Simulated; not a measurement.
# NiO2 (P-3m1): reference runs

Aim: a first look at NiO2 with PBEsol, on the cell as given and on a disturbed one.

All numbers are computed with an electronic-structure code; they aren't measurements. Logs are shortened: lines on timing, memory, paths and dates and some standing lists are left out, and cuts for length are marked.

## (1) The crystal as given

The structure is trigonal, space group P-3m1 (No. 164). The conventional cell has a = 2.799 Å, b = 2.799 Å, c = 4.618 Å, α = 90.00°, β = 90.00°, γ = 120.00°. Around Ni (site symmetry -3m) lie 6 O at 1.88 Å. O (site symmetry 3m) has 3 Ni at 1.88 Å as nearest neighbours.

The cell comes from a database or a generator and needn't be the stable form of this composition.

## (2) Single point, PBEsol, collinear spin, ferromagnetic start

The input, input.yaml:

```yaml
crystal:
  lattice:
    - [2.798781865, 0.0, 0.0]
    - [-1.3993909325, 2.4238161948, 0.0]
    - [0.0, 0.0, 4.618273]
  atoms:
    - { symbol: Ni, position: [0.0, 0.0, 0.5], spin: 1.0 }
    - { symbol: O, position: [0.3333333333, 0.6666666667, 0.293961] }
    - { symbol: O, position: [0.6666666667, 0.3333333333, 0.706039] }
hamiltonian:
  xc: pbesol
  pseudopotentials: { kind: paw }
magnetization:
  spin_polarized: true
kpoints:
  mp_grid: { grid: [11, 11, 6] }
scf:
  occupations: { method: fermi_dirac, width: 0.05 }
output:
  forces: true
  stress: true
  eigenvalues: true
```

Potentials or basis: built-in PAW.

Run with:

```bash
$ dft run input.yaml --threads 2 --pin off --max-ram 5632MiB --backend cpu --events-out ev --progress --plain --runs-dir out
```

What it wrote:

```text
Warning: RAYON_NUM_THREADS=2 ignored (pool sized by the plan → 2); use --threads N
Engine: dft, aarch64-unknown-linux-gnu
Pseudopotentials: kind: paw
Pseudopotential: Ni, paw, valence charge 18, recommended cutoff 420 eV (normal), Ni.paw
Pseudopotential: O, paw, valence charge 6, recommended cutoff 420 eV (normal), O.paw
Functional definition: PBEsol
  exchange = pbesol_x
  correlation = pbesol_c
Crystal: 3 atoms, lattice volume = 31.329 Å³
Basis set: ecut = 420 eV, 603 PW (Γ), exchange–correlation on 40×40×64 points (8 copies of the dense FFT grid, shifted against one another)
Bands: 20, of which v1, the nominal top of the filled ones, is band 15 counted from 1 (14 counted from 0)
Symmetry: 12 space group operations
Space group: P-3m1 (ITA 164), of the structure as read, at distance tolerance 3.2e-5 Å
Magnetic group: BNS 164.85 (UNI 1315), of the structure as read, at distance tolerance 3.2e-5 Å
k-points: 84 of 726
Non-local potential: Ni, projectors of the file, l = 0: 3, l = 1: 2, l = 2: 3, l = 3: 1
Non-local potential: O, projectors of the file, l = 0: 2, l = 1: 2, l = 2: 1
PAW form: soft (Blöchl's): semilocal exchange-correlation on the pseudo side does not see the compensation charge
PAW frozen core: Ni, regenerated for the run's functional, and the local potential with it (the file was generated under x = pbe(κ = 0.804, μ = 0.2195149727645171), c = pbe(β = 0.06672455060314922))
PAW frozen core: O, regenerated for the run's functional, and the local potential with it (the file was generated under x = pbe(κ = 0.804, μ = 0.2195149727645171), c = pbe(β = 0.06672455060314922))
PAW one-centre angular grid: Ni, 590 points (default); XC on 64 Gauss nodes
PAW one-centre angular grid: O, 110 points (default); XC on 64 Gauss nodes
Initial density: superposition of atomic densities (chi_scale 0.1, normalization cell, long waves kept (reshape's long-wave potential 0.19 eV rms))
Starting moments: Σ|m| = 1 μB on 1 of 3 sites
Initial wavefunctions: pseudopotential atomic-orbital guess
Functional: x = pbesol(κ = 0.804, μ = 0.12345679012345678), c = pbesol(β = 0.046)
SCF iter   1: F=—  HF=-6923.019113 eV  |F-HF|=—  |Δ(HF+E_count)|=         —  Δρ=1.63e-1 (↑5.41e-2 ↓1.63e-1)  dr2=8.62e0  dr2_m=1.81e0  M=0.000 μB ∫|m|=0.109 μB  β_m=0.30  ethr=3.10e-3  ⟨swp⟩=5.6  Hψ=14488  notcnv=0
Mixer restart at iter 1: flushing history
preconditioner: auto → none  [insulator: Δε(μ)=0.784 eV  Ē_g=14.156 eV  σ=0.050 eV  W_gap=1.00  n_scr=8 (ndim 8)  ℏωp=31.1 eV  f_vac=0.147  D(μ)=0.00/eV (n_scr^D=0)  ε∞_Penn≈5.8]
SCF iter   2: F=—  HF=-6924.888694 eV  |F-HF|=—  |Δ(HF+E_count)|=    1.87e0  Δρ=1.27e-1 (↑1.27e-1 ↓5.07e-2)  dr2=3.77e0  dr2_m=9.45e-1  M=0.000 μB ∫|m|=0.077 μB  β_m=0.27  ethr=3.10e-3  ⟨swp⟩=3.9  Hψ=9163  notcnv=0  defer=20
SCF iter   3: F=—  HF=-6923.510819 eV  |F-HF|=—  |Δ(HF+E_count)|=    1.38e0  Δρ=6.36e-2 (↑4.57e-2 ↓6.36e-2)  dr2=4.11e-1  dr2_m=6.44e-1  M=0.000 μB ∫|m|=0.076 μB  β_m=0.36  ethr=3.10e-3  ⟨swp⟩=3.1  Hψ=7378  notcnv=0  defer=13
SCF iter   4: F=—  HF=-6923.756432 eV  |F-HF|=—  |Δ(HF+E_count)|=   2.46e-1  Δρ=2.23e-2 (↑1.48e-2 ↓2.23e-2)  dr2=4.95e-2  dr2_m=8.22e-2  M=0.000 μB ∫|m|=0.038 μB  β_m=0.44  ethr=1.37e-3  ⟨swp⟩=2.0  Hψ=5387  notcnv=0  defer=20
SCF iter   5: F=—  HF=-6923.821143 eV  |F-HF|=—  |Δ(HF+E_count)|=   6.47e-2  Δρ=3.06e-3 (↑2.62e-3 ↓3.06e-3)  dr2=4.69e-4  dr2_m=2.12e-3  M=0.000 μB ∫|m|=0.015 μB  β_m=0.72  ethr=1.65e-4  ⟨swp⟩=2.5  Hψ=5883  notcnv=0  defer=20
SCF iter   6: F=—  HF=-6923.825129 eV  |F-HF|=—  |Δ(HF+E_count)|=   3.99e-3  Δρ=1.44e-3 (↑9.67e-4 ↓1.44e-3)  dr2=1.23e-3  dr2_m=1.97e-5  M=-0.000 μB ∫|m|=0.003 μB  β_m=0.75  ethr=1.56e-6  ⟨swp⟩=2.1  Hψ=6407  notcnv=0  defer=20
SCF iter   7: F=—  HF=-6923.824999 eV  |F-HF|=—  |Δ(HF+E_count)|=   1.31e-4  Δρ=2.63e-4 (↑8.94e-5 ↓2.63e-4)  dr2=2.78e-5  dr2_m=2.54e-6  M=-0.000 μB ∫|m|=0.001 μB  β_m=0.80  ethr=1.56e-6  ⟨swp⟩=2.6  Hψ=5204  notcnv=0  defer=20
SCF iter   8: F=—  HF=-6923.825008 eV  |F-HF|=—  |Δ(HF+E_count)|=   9.32e-6  Δρ=9.69e-5 (↑9.39e-5 ↓9.69e-5)  dr2=4.68e-6  dr2_m=3.32e-7  M=-0.000 μB ∫|m|=0.000 μB  β_m=0.68  ethr=9.27e-8  ⟨swp⟩=2.0  Hψ=4989  notcnv=0  defer=20
SCF iter   9: F=—  HF=-6923.825006 eV  |F-HF|=—  |Δ(HF+E_count)|=   1.91e-6  Δρ=4.31e-5 (↑4.31e-5 ↓2.16e-5)  dr2=9.26e-7  dr2_m=9.14e-8  M=-0.000 μB ∫|m|=0.000 μB  β_m=0.84  ethr=1.56e-8  ⟨swp⟩=2.4  Hψ=5358  notcnv=0  defer=20
SCF iter  10: F=—  HF=-6923.825006 eV  |F-HF|=—  |Δ(HF+E_count)|=   4.78e-7  Δρ=2.35e-5 (↑2.35e-5 ↓1.38e-5)  dr2=3.00e-7  dr2_m=9.27e-9  M=-0.000 μB ∫|m|=0.000 μB  β_m=0.77  ethr=3.09e-9  ⟨swp⟩=2.4  Hψ=4289  notcnv=0  defer=20
SCF iter  11: F=—  HF=-6923.825006 eV  |F-HF|=—  |Δ(HF+E_count)|=   3.06e-9  Δρ=4.48e-6 (↑3.11e-6 ↓4.48e-6)  dr2=1.31e-8  dr2_m=2.23e-10  M=-0.000 μB ∫|m|=0.000 μB  β_m=0.65  ethr=1.00e-9  ⟨swp⟩=2.5  Hψ=4963  notcnv=0  defer=20
SCF iter  12: F=-6923.825006 eV  HF=-6923.825006 eV  |F-HF|=1.04e-9  |Δ(HF+E_count)|=   2.12e-9  Δρ=1.30e-6 (↑1.30e-6 ↓1.02e-6)  dr2=1.22e-9  dr2_m=2.75e-11  M=-0.000 μB ∫|m|=0.000 μB  ethr=4.36e-11  ⟨swp⟩=2.9  Hψ=10994  notcnv=0
SCF 1 converged in 12 iterations: F = -6923.825006 eV  dr2 = 1.22e-9
WARN: the starting moments were not kept: the SCF closed with an absolute magnetisation of 6.1e-6 μB, where they sum to 1 μB in size (1 site). That is at most 0.1 of that sum. Measured as dr2_m measures the in/out step, that magnetisation stands 2.2e-11 eV from none, at or under the dr2_threshold of 1.0e-7 eV: it is no larger than a step whose dr2_m would equal this threshold. The system may hold no moment; this SCF shows only that its start led to no more than that. To try another start: raise the starting moments (crystal.atoms[].spin, magnetization.per_species, magnetization.initial_magnetization, or on a non-collinear deck that types none of these the spinor_matrix: blocks that start its atoms; where the total moment is fixed, keep their sum and leave initial_magnetization as it is; typed ones take the place of any that the run laid by itself, positive ones on a crystal's lanthanoids without a Hubbard term where scf.initial_density.shell_occupations: [] is typed) or, if the notice of its spin-set hold's release reads "site moments contracting" or "site moments show no strong build", lengthen the hold (scf.mixing.spin_hold: { on: { confirm: 4 } }). Each may lead to a state that holds a moment. A second SCF, from the converged charge density, with the starting moments and any scf.initial_density.shell_occupations laid on it anew, would have followed, and was not run: the deck does not ask for one (magnetization.retry_lost_moments is false, the default). To let it run, set magnetization.retry_lost_moments: true and run the deck again, where that key's refused combinations let it; where memory then withholds it, that run's warning says so.
SCF converged after 12 iterations
Magnetization: -0.0000 μB (15.0000 up, 15.0000 down)
Absolute magnetization: 0.0000 μB (∫|ρ↑−ρ↓|, with the PAW one-centre terms)
Spin contamination: 0.0000 ħ² per cell (⟨S²⟩ above its minimum at these occupations)
Per-site moments (μB) at R_I (Å): [(2.1026180636390592e-6, 0.7735333730568066), (-1.496203928994793e-6, 0.7735333730568067), (-1.4962039290265809e-6, 0.7735333730568066)]
Free energy (F): -6923.825006 eV
Harris-Foulkes:  -6923.825006 eV  (|F-HF|=1.04e-9)
Internal energy: -6923.825000 eV  (E = F + TS)
E sigma→0 (E₀):  -6923.825003 eV
Entropy (-TS):   -0.000006 eV (-0.002 meV/atom)
Fermi energy:    7.691206 eV
--- Per-component energies (eV) ---
  E_band       = -504.366714
  E_kinetic    = 622.389983
  E_local      = -6056.245435  (includes V_loc(G=0)·N_el)
  E_nonlocal   = 723.553574
  E_hartree    = 2536.811143
  E_xc         = -228.545907
  E_vxc        = -294.107135  (∫ρ·V_xc dr)
  E_paw        = -1887.726352  (= ΣΔE_a)
  E_vpaw       = -573.587465  (= ΣTr[D̂ρ^β])
  E_aug_tail   = 0.004703  (compensation charges beyond the density's cutoff)
  E_ewald      = -2634.334574
  E_core_change = 0.267865  (= ΣΔE_core)
  E_smearing   = -0.000006  (= −TS)
  E_closure    = -0.000000  (closes the sum)
  Σ components = -6923.825006   (vs F -6923.825006, Δ=0.00e0)
--- Forces (eV/Å), atoms counted from 1 ---
  atom   1  Ni     0.00000000     0.00000000     0.00000000
  atom   2  O      0.00000000     0.00000000     0.47500324
  atom   3  O      0.00000000     0.00000000    -0.47500324
  max |Σ_I F_I| component: 0.00e0 eV/Å
--- Stress (GPa, compression-positive) ---
       -4.806073      -0.000000       0.000000
        0.000000      -4.806073       0.000000
        0.000000       0.000000      -4.155473
  P = ⅓ Tr σ = -4.5892 GPa (-45.892 kbar)
--- Band table (eV; the first three rows and the last of 168) ---
  k-point 0 ↑: bands = ["-96.6795", "-57.2532", "-57.2532", "-56.9947", "-12.3708", "-9.9022", "1.3622", "1.7042", "1.7042", "5.1075", "5.1075", "6.1270", "6.1270", "6.4522", "6.8043", "9.3980", "9.3980", "14.7571", "18.1255", "21.9905"]
  k-point 1 ↑: bands = ["-96.6795", "-57.2532", "-57.2532", "-56.9947", "-12.3441", "-9.9505", "1.5143", "1.7062", "1.7062", "5.1067", "5.1067", "6.0592", "6.1171", "6.1171", "6.9647", "9.4078", "9.4078", "15.0903", "18.0466", "21.7848"]
  k-point 2 ↑: bands = ["-96.6795", "-57.2532", "-57.2532", "-56.9947", "-12.2879", "-10.0495", "1.7108", "1.7108", "1.8645", "5.1053", "5.1053", "5.4533", "6.0989", "6.0989", "7.0774", "9.4284", "9.4284", "15.9289", "17.6955", "21.3998"]
  k-point 83 ↓: bands = ["-96.6742", "-57.2938", "-57.2838", "-56.9864", "-10.3063", "-10.2528", "1.3304", "1.5466", "2.4092", "3.6259", "3.7652", "4.3964", "5.4664", "6.2861", "6.4681", "8.8063", "8.8217", "20.5187", "21.6262", "22.4796"]
```

Wall time 3.9 s (2 threads of Arm Neoverse V2, shared host); peak memory 0.37 GiB.

What came out:

| Item | Value |
| --- | --- |
| Free energy | -6923.8250 eV |
| Pressure | -4.6 GPa |
| Largest force | 0.475 eV/Å |
| Band gap on the k mesh | 0.89 eV, indirect (least direct gap 1.15 eV) |
| Net moment | 0.00 μB per cell |
| Absolute moment | 0.00 μB per cell |

Forces in eV/Å, atoms in the order of the input:
```
Ni   0.000  0.000  0.000
O    0.000  0.000  0.475
O    0.000  0.000 -0.475
```

Caveat: odd divisions of the mesh miss points on the zone boundary, where band edges often lie, so the gap on the mesh can be too wide; the pressure holds a Pulay correction of +0.9 GPa for the finite cutoff; the PAW data sets come from PBE, with cores solved anew for the run's functional, which leaves a small shift of forces and pressure; the starting moments weren't kept. Expect the measured gap to be larger: semilocal functionals such as PBEsol lack the derivative discontinuity.

(Part 1 of 2 ends here.)
